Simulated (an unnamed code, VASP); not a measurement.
## BiSe: VASP beside the unnamed code

```xyz
2
Lattice="0.0000 3.0448 3.0448 3.0448 0.0000 3.0448 3.0448 3.0448 0.0000" Properties=species:S:1:pos:R:3 pbc="T T T"
Bi    0.0000    0.0000    0.0000
Se    3.0448    3.0448    3.0448
```

Alike in both runs: task single point; functional PBEsol; k mesh 12 × 12 × 12; occupations gaussian, width 0.1 eV; no spin polarisation.

|  | VASP | unnamed code |
| --- | --- | --- |
| version | VASP 6.6.1 | unnamed code |
| potentials or method | VASP PAW PBE potentials, release 64 (Bi_d, Se) | scalar-relativistic, plane waves, PAW |
| plane-wave cutoff (eV) | 520 | 420 |
| valence electrons in the cell | 21 | 31 |

```csv
,VASP,unnamed code,unnamed code less VASP
gap on the k mesh at the Fermi level (eV),none,none,-
pressure (GPa),-0.9,-0.9,-0.01
```

A gap of «none» marks a metal or a gap that the smearing closes. The functional is the same, so the differences come from potentials, cutoffs and numerics. The two sets of potentials don't hold the same shells in valence.

Caveats: the PAW data sets were made with another functional, which shifts forces and pressure a little (VASP); spin-orbit coupling is left out, which moves the levels of the heavy elements.

Run times:

- unnamed code: 15 s of wall time on 1 thread (processor not recorded), started by `dft run input.yaml --threads 1 --pin off --max-ram 1331MiB --backend cpu --events-out ev --progress --plain --runs-dir out`.

Each run was timed once on a host shared with other jobs, which can slow it. A time includes anything else that the run computed. The unnamed code was a development build. These times show the scale of the cost.
